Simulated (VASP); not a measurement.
# InAs (P6_3mc) in VASP: a series of runs

The runs below take InAs through single point, with PBE.

All numbers are computed with VASP 6.6.1; they aren't measurements. Logs are shortened: lines on timing, memory, paths and dates and some standing lists are left out, and cuts for length are marked.

## Step 1: The crystal as given

Symmetry: P6_3mc, No. 186, hexagonal system. Conventional cell: a = 4.311 Å, b = 4.311 Å, c = 7.089 Å, α = 90.00°, β = 90.00°, γ = 120.00°. In (site symmetry 3m) is surrounded by 4 As at 2.64 to 2.65 Å. As (site symmetry 3m) has 4 In at 2.64 to 2.65 Å as nearest neighbours.

Measurements of this composition are mostly on another form, of space group No. 216.

## Step 2: Single point, PBE

INCAR

```
SYSTEM = InAs
  ALGO = Fast
  EDIFF = 1E-6
  ENCUT = 520
  GGA = PE
  ISIF = 2
  ISMEAR = 0
  LASPH = .TRUE.
  LCHARG = .TRUE.
  LELF = .TRUE.
  LREAL = .FALSE.
  LVHAR = .TRUE.
  LWAVE = .FALSE.
  NELM = 60
  PREC = Accurate
  SIGMA = 0.023
```

KPOINTS

```
k-points
0
G
  7 7 4
  0 0 0
```

POSCAR

```
InAs
1.0
    4.3113997005      0.0000000000      0.0000000000
   -2.1556998503      3.7337816665      0.0000000000
    0.0000000000      0.0000000000      7.0887855800
In As
2 2
Direct
    0.3333333333      0.6666666667      0.0005881400
    0.6666666667      0.3333333333      0.5005881400
    0.3333333333      0.6666666667      0.3749118600
    0.6666666667      0.3333333333      0.8749118600
```

Potentials or basis: VASP PAW PBE potentials, release 64 (In_d, As).

Launch:

```bash
$ cat potpaw_PBE.64/In_d/POTCAR potpaw_PBE.64/As/POTCAR > POTCAR
$ mpirun -np 1 vasp_std > vasp.out
```

OUTCAR:

```text
SYSTEM = InAs
   EDIFF = 1E-6
   ENCUT = 520
   GGA = PE
   ISIF = 2
   ISMEAR = 0
   LASPH = .TRUE.
   LREAL = .FALSE.
   NELM = 60
   PREC = Accurate

 ion  position               nearest neighbor table
   1  0.333  0.667  0.001-   4 2.64   4 2.64   4 2.64   3 2.65
   2  0.667  0.333  0.501-   3 2.64   3 2.64   3 2.64   4 2.65
   3  0.333  0.667  0.375-   2 2.64   2 2.64   2 2.64   1 2.65
   4  0.667  0.333  0.875-   1 2.64   1 2.64   1 2.64   2 2.65

  LATTYP: Found a hexagonal cell.
 ALAT       =     4.3113997005
 C/A-ratio  =     1.6441958697

  Lattice vectors:

 A1 = (   4.3113997005,   0.0000000000,   0.0000000000)
 A2 = (  -2.1556998503,   3.7337816665,   0.0000000000)
 A3 = (   0.0000000000,   0.0000000000,   7.0887855800)

Analysis of symmetry for initial positions (statically):
=====================================================================
 Subroutine PRICEL returns:
 Original cell was already a primitive cell.

 Routine SETGRP: Setting up the symmetry group for a
 hexagonal supercell.

 Subroutine GETGRP returns: Found 12 space group operations
 (whereof  6 operations were pure point group operations)
 out of a pool of 24 trial point group operations.

The static configuration has the point symmetry C_3v.
 The point group associated with its full space group is C_6v.

Analysis of symmetry for dynamics (positions and initial velocities):
=====================================================================
 Subroutine PRICEL returns:
 Original cell was already a primitive cell.

 Routine SETGRP: Setting up the symmetry group for a
 hexagonal supercell.

 Subroutine GETGRP returns: Found 12 space group operations
 (whereof  6 operations were pure point group operations)
 out of a pool of 24 trial point group operations.

The dynamic configuration has the point symmetry C_3v.
 The point group associated with its full space group is C_6v.

 Subroutine INISYM returns: Found 12 space group operations
 (whereof  6 operations are pure point group operations),
 and found     1 'primitive' translations

----------------------------------------------------------------------------------------

                                     Primitive cell

  volume of cell :     114.1140

  direct lattice vectors                    reciprocal lattice vectors
     4.311399700  0.000000000  0.000000000     0.231943236  0.133912490  0.000000000
    -2.155699850  3.733781667  0.000000000     0.000000000  0.267824980  0.000000000
     0.000000000  0.000000000  7.088785580     0.000000000  0.000000000  0.141067887

  length of vectors
     4.311399700  4.311399701  7.088785580     0.267824980  0.267824980  0.141067887

  position of ions in fractional coordinates (direct lattice)
     0.333333333  0.666666667  0.000588140
     0.666666667  0.333333333  0.500588140
     0.333333333  0.666666667  0.374911860
     0.666666667  0.333333333  0.874911860

  ion indices of the primitive-cell ions
   primitive index   ion index
                 1           1
                 2           2
                 3           3
                 4           4

----------------------------------------------------------------------------------------

 KPOINTS: k-points

Automatic generation of k-mesh.
 Grid dimensions read from file:
 generate k-points for:    7    7    4

 Generating k-lattice:

  Cartesian coordinates                     Fractional coordinates (reciprocal lattice)
     0.033134748  0.019130356  0.000000000     0.142857143 -0.000000000  0.000000000
     0.000000000  0.038260711  0.000000000     0.000000000  0.142857143  0.000000000
     0.000000000  0.000000000  0.035266972     0.000000000  0.000000000  0.250000000

  Length of vectors
     0.038260711  0.038260711  0.035266972

  Shift w.r.t. Gamma in fractional coordinates (k-lattice)
     0.000000000  0.000000000  0.000000000

 Subroutine IBZKPT returns following result:
 ===========================================

 Found     24 irreducible k-points:

 Following reciprocal coordinates:
            Coordinates               Weight
  0.000000  0.000000  0.000000      1.000000
  0.142857 -0.000000  0.000000      6.000000
  0.285714 -0.000000  0.000000      6.000000
  0.428571  0.000000  0.000000      6.000000
  0.142857  0.142857  0.000000      6.000000
  0.285714  0.142857  0.000000     12.000000
[... 16 lines left out ...]
  0.428571  0.142857  0.500000      6.000000
  0.285714  0.285714  0.500000      6.000000
   k-points           NKPTS =     24   k-points in BZ     NKDIM =     24   number of bands    NBANDS=     22
   number of dos      NEDOS =    301   number of ions     NIONS =      4
   total plane-waves  NPLWV =  55296
   dimension x,y,z NGX =    32 NGY =   32 NGZ =   54
   dimension x,y,z NGXF=    64 NGYF=   64 NGZF=  108
   ions per type =               2   2
   NGX,Y,Z   is equivalent  to a cutoff of  12.34, 12.34, 12.66 a.u.
   NGXF,Y,Z  is equivalent  to a cutoff of  24.68, 24.68, 25.33 a.u.
 SYSTEM =  InAs
   PREC   = accura    normal or accurate (medium, high low for compatibility)
   ISTART =      0    job   : 0-new  1-cont  2-samecut
   ICHARG =      2    charge: 1-file 2-atom 10-const
   ISPIN  =      1    spin polarized calculation?
   LNONCOLLINEAR =      F non collinear calculations
   LSORBIT =      F    spin-orbit coupling
   LASPH  =      T    aspherical Exc in radial PAW
   ENCUT  =  520.0 eV  38.22 Ry    6.18 a.u.   8.02  8.02 13.18*2*pi/ulx,y,z
   NELM   =     60;   NELMIN=  2; NELMDL= -5     # of ELM steps
   EDIFF  = 0.1E-05   stopping-criterion for ELM
   LREAL  =      F    real-space projection
   EDIFFG = 0.1E-04   stopping-criterion for IOM
   NSW    =      0    number of steps for IOM
   IBRION =     -1    ionic relax: 0-MD 1-quasi-New 2-CG
   NFREE  =      0    steps in history (QN), initial steepest desc. (CG)
   ISIF   =      2    stress and relaxation
   ISYM   =      2    0-nonsym 1-usesym 2-fastsym
   POTIM  = 0.5000    time-step for ionic-motion
   TEBEG  =    0.0;   TEEND  =   0.0 temperature during run
   PSTRESS=    0.0 pullay stress
   NELECT =      36.0000    total number of electrons
   NUPDOWN=      -1.0000    fix difference up-down
   EMIN   =  10.00;   EMAX   =-10.00  energy-range for DOS
   EFERMI =   0.00;   METHOD = LEGACY
   ISMEAR =     0;   SIGMA  =   0.02  broadening in eV -4-tet -1-fermi 0-gaus
   EFERMI_NEDOS =   21; number of points for ismear=-14 and -15
   IALGO  =     68    algorithm
   IMIX   =      4    mixing-type and parameters
     AMIX     =   0.40;   BMIX     =  1.00
     AMIX_MAG =   1.60;   BMIX_MAG =  1.00
  volume/ion in A,a.u.               =      28.53       192.52
  Fermi-wavevector in a.u.,A,eV,Ry     =   1.114455  2.106015 16.898580  1.242011
  Thomas-Fermi vector in A             =   2.251050
   LORBIT       =      0    0 simple, 1 ext, 2 COOP (PROOUT), +10 PAW based schemes
   GGA     = PE    functional components
   LHFCALC =     F    Hartree Fock is set to
   AEXX    =    0.0000 exact exchange contribution
   IVDW    =     0    specifies the selected vdW correction
   LEPSILON=     F    determine dielectric tensor
   LRPA    =     F    only Hartree local field effects (RPA)
 non-spin polarized calculation
 RMM-DIIS sequential band-by-band and
 Gauss-broadening in eV      SIGMA  =   0.02
  energy-cutoff  :      520.00
  volume of cell :      114.11
 maximum number of plane-waves:      3091
   NGX = 17   NGY = 17   NGZ = 27

 number of electron      36.0000008 magnetization

 Free energy of the ion-electron system (eV)
  ---------------------------------------------------
  ext. energy  EPLUGINS =         0.00000000
  ---------------------------------------------------
  free energy    TOTEN  =       -15.37078292 eV

  energy without entropy =      -15.37065051  energy(sigma->0) =      -15.37071671

 E-fermi :   4.2453     XC(G=0):  -8.9481

 val. band max:        4.2453240486   @ k =   0.0000   0.0000   0.0000
 cond. band min:       4.2453240756   @ k =   0.0000   0.0000   0.0000
 fundamental gap:      0.0000000270
 Fermi energy:         4.2453240620

 k-point     1 :       0.0000    0.0000    0.0000
  band No.  band energies     occupation
      1     -10.2480      2.00000
      2     -10.1399      2.00000
      3     -10.1359      2.00000
      4     -10.1359      2.00000
      5     -10.1181      2.00000
      6     -10.1181      2.00000
[... 14 lines left out ...]
     21       7.9843      0.00000
     22       7.9862      0.00000

 k-point     2 :       0.1429   -0.0000    0.0000
  band No.  band energies     occupation
      1     -10.2585      2.00000
      2     -10.1593      2.00000
      3     -10.1331      2.00000
      4     -10.1291      2.00000
      5     -10.1095      2.00000
      6     -10.1094      2.00000
[... 14 lines left out ...]
     21       7.7368      0.00000
     22       8.3381      0.00000

 k-point     3 :       0.2857   -0.0000    0.0000
  band No.  band energies     occupation
      1     -10.2806      2.00000
      2     -10.2085      2.00000
      3     -10.1205      2.00000
      4     -10.1168      2.00000
      5     -10.0912      2.00000
      6     -10.0897      2.00000
[... 14 lines left out ...]
     21       8.1420      0.00000
     22       8.6381      0.00000
[... 476 lines left out ...]
 k-point    23 :       0.4286    0.1429    0.5000
  band No.  band energies     occupation
      1     -10.2730      2.00000
      2     -10.2730      2.00000
      3     -10.0968      2.00000
      4     -10.0968      2.00000
      5     -10.0924      2.00000
      6     -10.0924      2.00000
[... 14 lines left out ...]
     21       7.9162      0.00000
     22       7.9162      0.00000

 k-point    24 :       0.2857    0.2857    0.5000
  band No.  band energies     occupation
      1     -10.2711      2.00000
      2     -10.2711      2.00000
      3     -10.0968      2.00000
      4     -10.0968      2.00000
      5     -10.0919      2.00000
      6     -10.0919      2.00000
[... 14 lines left out ...]
     21       8.8221      0.00000
     22       8.8224      0.00000

------------------------ aborting loop because EDIFF is reached ----------------------------------------

  FORCE on cell =-STRESS in cart. coord.  units (eV):
  Direction    XX          YY          ZZ          XY          YZ          ZX
  --------------------------------------------------------------------------------------
  -------------------------------------------------------------------------------------
  Total        1.4674537      1.4674537      1.4176132     -0.0000000     -0.0000000      0.0000000
  in kB       20.6032603     20.6032603     19.9034924     -0.0000000     -0.0000000      0.0000000
  external PRESSURE =      20.3700043 kB  Pullay stress =       0.0000000 kB

 VOLUME and BASIS-vectors are now :
 -----------------------------------------------------------------------------
  energy-cutoff  :      520.00
  volume of cell :      114.11
      direct lattice vectors                 reciprocal lattice vectors
     4.311399700  0.000000000  0.000000000     0.231943236  0.133912490  0.000000000
    -2.155699850  3.733781667  0.000000000     0.000000000  0.267824980  0.000000000
     0.000000000  0.000000000  7.088785580     0.000000000  0.000000000  0.141067887

 POSITION                                       TOTAL-FORCE (eV/Angst)
 -----------------------------------------------------------------------------------
     -0.00000      2.48919      0.00417         0.000000      0.000000      0.010248
      2.15570      1.24459      3.54856        -0.000000      0.000000      0.010248
     -0.00000      2.48919      2.65767        -0.000000      0.000000     -0.010248
      2.15570      1.24459      6.20206         0.000000     -0.000000     -0.010248
 -----------------------------------------------------------------------------------
    total drift:                               -0.000000      0.000000      0.000441

  FREE ENERGIE OF THE ION-ELECTRON SYSTEM (eV)
  ---------------------------------------------------
  free  energy   TOTEN  =       -15.3707829193 eV

  energy  without entropy=      -15.3706505075  energy(sigma->0) =      -15.37071671
```

It took 68 s on 1 thread of Intel Xeon Platinum 8259CL at 2.50GHz (Skylake/Cascade Lake), shared host; peak memory 0.25 GiB.

Results:

- Free energy: -15.3708 eV
- Pressure: 2.0 GPa
- Largest force: 0.010 eV/Å
- Band gap on the k mesh: none (metal or under the smearing width)

Forces in eV/Å, atoms in the order of the input:
```
In   0.000  0.000  0.010
In   0.000  0.000  0.010
As   0.000  0.000 -0.010
As   0.000  0.000 -0.010
```

Caveat: this crystal is a semiconductor, whose small gap the functional closes, so the metal is an error of the method.

## Step 3: Single point, PBE

INCAR

```
PREC = Accurate ; ENCUT = 520
EDIFF = 1E-6 ; ISMEAR = 0
SIGMA = 0.015 ; LREAL = False
LASPH = True ; NELM = 80
ALGO = Normal ; ISIF = 2
LWAVE = False ; LCHARG = True
GGA = PE ; LELF = True
LVHAR = True
```

KPOINTS

```
Automatic mesh
0
Gamma
  7 7 4
```

POSCAR is that of step 2.

Potentials or basis: VASP PAW PBE potentials, release 64 (In_d, As).

Launch:

```bash
$ cat potpaw_PBE.64/In_d/POTCAR potpaw_PBE.64/As/POTCAR > POTCAR
$ mpirun -np 1 vasp_std > vasp.out
```

OUTCAR:

```text
PREC = Accurate
   ENCUT = 520
   EDIFF = 1E-6
   ISMEAR = 0
   LREAL = False
   LASPH = True
   NELM = 80
   ISIF = 2
   GGA = PE

 ion  position               nearest neighbor table
   1  0.333  0.667  0.001-   4 2.64   4 2.64   4 2.64   3 2.65
   2  0.667  0.333  0.501-   3 2.64   3 2.64   3 2.64   4 2.65
   3  0.333  0.667  0.375-   2 2.64   2 2.64   2 2.64   1 2.65
   4  0.667  0.333  0.875-   1 2.64   1 2.64   1 2.64   2 2.65

  LATTYP: Found a hexagonal cell.
[... 798 lines left out ...]
  FORCE on cell =-STRESS in cart. coord.  units (eV):
  Direction    XX          YY          ZZ          XY          YZ          ZX
  --------------------------------------------------------------------------------------
  -------------------------------------------------------------------------------------
  Total        1.4523771      1.4523771      1.4027971     -0.0000000     -0.0000000      0.0000000
  in kB       20.3915821     20.3915821     19.6954717     -0.0000000     -0.0000000      0.0000000
  external PRESSURE =      20.1595453 kB  Pullay stress =       0.0000000 kB

 VOLUME and BASIS-vectors are now :
 -----------------------------------------------------------------------------
  energy-cutoff  :      520.00
  volume of cell :      114.11
      direct lattice vectors                 reciprocal lattice vectors
     4.311399700  0.000000000  0.000000000     0.231943236  0.133912490  0.000000000
    -2.155699850  3.733781667  0.000000000     0.000000000  0.267824980  0.000000000
     0.000000000  0.000000000  7.088785580     0.000000000  0.000000000  0.141067887

 POSITION                                       TOTAL-FORCE (eV/Angst)
 -----------------------------------------------------------------------------------
     -0.00000      2.48919      0.00417         0.000000     -0.000000      0.010226
      2.15570      1.24459      3.54856        -0.000000      0.000000      0.010226
     -0.00000      2.48919      2.65767        -0.000000     -0.000000     -0.010226
      2.15570      1.24459      6.20206         0.000000      0.000000     -0.010226
 -----------------------------------------------------------------------------------
    total drift:                               -0.000000      0.000000      0.000317

  FREE ENERGIE OF THE ION-ELECTRON SYSTEM (eV)
  ---------------------------------------------------
  free  energy   TOTEN  =       -15.3707361688 eV

  energy  without entropy=      -15.3706498132  energy(sigma->0) =      -15.37069299
```

stdout:

```text
POSCAR found type information on POSCAR InAs
 POSCAR found :  2 types and       4 ions
 scaLAPACK will be used
 LDA part: xc-table for (Slater+PW92), standard interpolation
 POSCAR, INCAR and KPOINTS ok, starting setup
 FFT: planning ... GRIDC
 FFT: planning ... GRID_SOFT
 FFT: planning ... GRID
 WAVECAR not read
 entering main loop
```

Run time: 52 s. Hardware: 1 thread of Intel Xeon Platinum 8259CL at 2.50GHz (Skylake/Cascade Lake), shared host; peak memory 0.24 GiB.

Results:

```yaml
Free_energy: -15.3707 eV
Pressure: 2.0 GPa
Largest_force: 0.010 eV/Å
Band_gap_on_the_k_mesh: none (metal or under the smearing width)
```

Forces in eV/Å, atoms in the order of the input:
```
In   0.000  0.000  0.010
In   0.000  0.000  0.010
As   0.000  0.000 -0.010
As   0.000  0.000 -0.010
```

Caveat: this crystal is a semiconductor, whose small gap the functional closes, so the metal is an error of the method.

## Step 4: For comparison

An earlier run on the cell as given: functional PBE; potentials or basis VASP PAW PBE potentials, release 64 (In_d, As); cutoff 520 eV; k mesh 7 × 7 × 4; occupations fermi-dirac, width 0.05 eV; no spin polarisation.

* Pressure: 2.0 GPa
* Largest force: 0.009 eV/Å
* Band gap on the k mesh: none (metal or under the smearing width)

## Step 5: Overview

| smearing | gap on the mesh (eV) | pressure (GPa) | largest force (eV/Å) |
| --- | --- | --- | --- |
| gaussian 0.023 eV | none | 2.0 | 0.01 |
| gaussian 0.015 eV | none | 2.0 | 0.01 |
| fermi-dirac 0.05 eV | none | 2.0 | 0.01 |

Alike in all rows: task single point; level PBE; potentials or basis VASP PAW PBE potentials, release 64 (In_d, As); no spin polarisation; cell as given; k mesh 7 × 7 × 4; cutoff (eV) 520.

Every run on the cell as given and a fine mesh finds a metal.

Caveats: this crystal is a semiconductor, whose small gap the functional closes, so the metal is an error of the method.

Total energies depend on the potentials used, so only differences within one code and one set of settings carry meaning.
